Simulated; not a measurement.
# Cu2Se (Berzelianite) under changes of volume

One of the cells (16.598 Å³/atom); the others are scaled copies at fixed shape and fractional positions:

```xyz
3
Lattice="0.0000 2.9200 2.9200 2.9200 0.0000 2.9200 2.9200 2.9200 0.0000" Properties=species:S:1:pos:R:3 pbc="T T T"
Se    0.0000    0.0000    0.0000
Cu    2.9200    2.9200    2.9200
Cu    4.3800    4.3800    4.3800
```

```yaml
Program: an electronic-structure code
Functional: PBE
Potentials_or_basis: all-electron LAPW, scalar-relativistic
Cutoff: 302 eV (chosen from the basis error)
Basis_error_allowed: 0.001 eV/atom
k_mesh: 8 × 8 × 8
Occupations: fermi-dirac, width 0.05 eV
Spin: no spin polarisation
```

| volume (Å³/atom) | energy over the lowest point (meV/atom) | pressure (GPa) |
| --- | --- | --- |
| 15.602 | ? | ? |
| 15.934 | 2.21 | 2.1 |
| 16.266 | 0.00 | 0.1 |
| 16.598 | 1.55 | -1.6 |
| 16.930 | 6.44 | -3.1 |
| 17.262 | 14.29 | -4.4 |
| 17.594 | 24.77 | -5.6 |

Task: What does the run at 15.602 Å³/atom give?

Result: Energy over the lowest point 8.66 meV/atom; pressure 4.2 GPa.

Worked out: A Birch-Murnaghan fit of order 3 (a polynomial in V^(-2/3)) to the other rows has its minimum at 16.29 Å³/atom with B0 = V·E''(V) = 88 GPa and B' = 4.9. It gives 8.66 meV/atom at 15.602 Å³/atom, against the run's 8.66, and -dE/dV = 4.2 GPa, against 4.2.

Energies are extrapolated to zero smearing.

Caveats: the run has no spin polarisation.

Timing: 7 timed runs behind this (PBE single point; inputs of 3 atoms) took 19 to 20 s of wall time each (median 19 s), on 2 threads of Arm Neoverse V1. Launch command: `dft run input.yaml --threads 2 --pin off --max-ram 5120MiB --backend cpu --events-out ev --progress --plain --runs-dir out`. The hosts were shared, and the program was a development build.
